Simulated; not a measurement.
Input and command of a calculation (plane waves; scalar-relativistic PAW potentials unless the input names others):

```yaml
crystal:
  lattice:
    - [11.4455091705, 0.0, 0.0]
    - [0.0, 4.0232845669, 0.0]
    - [0.0, 0.0, 4.4542011089]
  atoms:
    - { symbol: Sn, position: [0.1215423555, 0.25, 0.1300059133] }
    - { symbol: Sn, position: [0.3784576445, 0.75, 0.6300059133] }
    - { symbol: Sn, position: [0.6215423555, 0.25, 0.3699940867] }
    - { symbol: Sn, position: [0.8784576445, 0.75, 0.8699940867] }
    - { symbol: S, position: [0.8498958213, 0.25, 0.4774431144] }
    - { symbol: S, position: [0.6501041787, 0.75, 0.9774431144] }
    - { symbol: S, position: [0.3498958213, 0.25, 0.0225568856] }
    - { symbol: S, position: [0.1501041787, 0.75, 0.5225568856] }
basis:
  ecutwfc: "120 eV"
kpoints:
  mp_grid: { grid: [4, 8, 6] }
hamiltonian:
  xc: pbe
scf:
  occupations: { method: gaussian, width: 0.02 }
  max_iter: 60
output:
  forces: true
  eigenvalues: true
  stress: true
```

```bash
dft run input.yaml --threads 2 --pin off --max-ram 5120MiB --backend cpu --events-out ev --progress --plain --runs-dir out
```

Abridged log:
```
Pseudopotentials: kind: paw
Pseudopotential: Sn, paw, valence charge 14, recommended cutoff 420 eV (normal)
Pseudopotential: S, paw, valence charge 6, recommended cutoff 420 eV (normal)
Functional definition: PBE
Crystal: 8 atoms, lattice volume = 205.109 Å³
Basis set: ecut = 120 eV, 621 PW (Γ), exchange–correlation on 90×30×32 points (8 copies of the dense FFT grid, shifted against one another)
Bands: 48, of which v1, the nominal top of the filled ones, is band 40 counted from 1 (39 counted from 0)
Symmetry: 8 space group operations
Space group: Pnma (ITA 62), of the structure as read, at distance tolerance 5.9e-5 Å
k-points: 60 of 192
Initial density: superposition of atomic densities (neutral atoms: chi_scale 0, normalization atom), corrected by the library's trained network
Initial wavefunctions: pseudopotential atomic-orbital guess
Functional: x = pbe(κ = 0.804, μ = 0.21951497), c = pbe(β = 0.06672455)
SCF iter   1: F=—  HF=-27334.784373 eV  |F-HF|=—  |Δ(HF+E_count)|=         —  Δρ=3.77e-1  dr2=1.89e2  ethr=1.77e-3  ⟨swp⟩=6.9  Hψ=10585  notcnv=0  defer=2
SCF iter   2: F=—  HF=-27228.882181 eV  |F-HF|=—  |Δ(HF+E_count)|=    1.06e2  Δρ=1.74e-1  dr2=3.58e1  ethr=1.77e-3  ⟨swp⟩=4.0  Hψ=9036  notcnv=0  defer=188
SCF iter   3: F=—  HF=-27206.685993 eV  |F-HF|=—  |Δ(HF+E_count)|=    2.22e1  Δρ=2.87e-2  dr2=3.61e0  ethr=1.77e-3  ⟨swp⟩=5.3  Hψ=8090  notcnv=0  defer=188
SCF iter   4: F=—  HF=-27205.897819 eV  |F-HF|=—  |Δ(HF+E_count)|=   7.88e-1  Δρ=8.10e-3  dr2=1.30e-1  ethr=1.77e-3  ⟨swp⟩=3.4  Hψ=5053  notcnv=0  defer=188
SCF iter   5: F=—  HF=-27205.842556 eV  |F-HF|=—  |Δ(HF+E_count)|=   5.53e-2  Δρ=1.86e-3  dr2=7.60e-3  ethr=1.62e-4  ⟨swp⟩=4.0  Hψ=5592  notcnv=0  defer=188
SCF iter   6: F=—  HF=-27205.840709 eV  |F-HF|=—  |Δ(HF+E_count)|=   1.85e-3  Δρ=3.49e-4  dr2=4.79e-4  ethr=9.50e-6  ⟨swp⟩=2.1  Hψ=3709  notcnv=0  defer=128
automatic band count: iteration 6 solves 47 bands in place of 48: the levels show a gap, and the empty bands left out lie too high to hold charge; the band table lists the bands solved (type scf.n_extra_bands for more)
SCF iter   7: F=—  HF=-27205.840662 eV  |F-HF|=—  |Δ(HF+E_count)|=   4.71e-5  Δρ=1.21e-4  dr2=6.23e-5  ethr=5.99e-7  ⟨swp⟩=2.7  Hψ=4725  notcnv=0  defer=128
SCF iter   8: F=—  HF=-27205.830912 eV  |F-HF|=—  |Δ(HF+E_count)|=   9.75e-3  Δρ=8.13e-5  dr2=2.42e-5  ethr=7.79e-8  ⟨swp⟩=2.0  Hψ=4440  notcnv=0  defer=128
SCF iter   9: F=—  HF=-27205.830907 eV  |F-HF|=—  |Δ(HF+E_count)|=   4.50e-6  Δρ=2.15e-5  dr2=2.47e-6  ethr=3.03e-8  ⟨swp⟩=2.0  Hψ=3344  notcnv=0  defer=128
SCF iter  10: F=-27205.830907 eV  HF=-27205.830907 eV  |F-HF|=5.09e-9  |Δ(HF+E_count)|=   4.62e-7  Δρ=3.27e-6  dr2=1.88e-8  ethr=1.25e-10  ⟨swp⟩=9.6  Hψ=13198  notcnv=0
SCF 1 converged in 10 iterations: F = -27205.830907 eV  dr2 = 1.88e-8
SCF converged after 10 iterations
Free energy (F): -27205.830907 eV
Harris-Foulkes:  -27205.830907 eV  (|F-HF|=5.09e-9)
Internal energy: -27205.830907 eV  (E = F + TS)
E sigma→0 (E₀):  -27205.830907 eV
Fermi energy:    7.332398 eV
--- Forces (eV/Å), atoms counted from 1 ---
  atom   1  Sn    -0.09819925     0.00000000    -0.68756760
  atom   2  Sn     0.09819925     0.00000000    -0.68756760
  atom   3  Sn    -0.09819925     0.00000000     0.68756760
  atom   4  Sn     0.09819925     0.00000000     0.68756760
  atom   5  S      0.27397760     0.00000000    -0.22539653
  atom   6  S     -0.27397760     0.00000000    -0.22539653
  atom   7  S      0.27397760     0.00000000     0.22539653
  atom   8  S     -0.27397760     0.00000000     0.22539653
--- Stress (GPa, compression-positive) ---
      -16.019276       0.000000       0.000000
        0.000000     -12.148484       0.000000
        0.000000       0.000000     -14.592596
  P = ⅓ Tr σ = -14.2535 GPa (-142.535 kbar)
```

Task: What should be changed?

Result: The fault is a cutoff far too low (basis.ecutwfc: 420 → "120 eV", the first being the value of the sound run). Setting it back cures it. The log, from which this was withheld above, says: «Warning: basis.ecutwfc = 120 eV is below the records' recommended 420 eV, and the density's cutoff is lower with it unless basis.ecutrho_ratio is high enough to keep the records' density cutoff: compare with a run at a higher cutoff» The run converged all the same, with an energy at zero smearing 62.9 eV/atom above the reference's, pressure -14.25 GPa, largest force 0.695 eV/Å, gap on the mesh 1.20 eV, so convergence alone doesn't show that an input is right. A reference run from the same start on usual settings converged with pressure -0.01 GPa, largest force 0.002 eV/Å, gap on the mesh 1.05 eV.

Time: 5.9 s on 2 threads of Intel(R) Xeon(R) Platinum 8259CL CPU @ 2.50GHz (Skylake/Cascade Lake) (shared host), peak memory 0.42 GiB.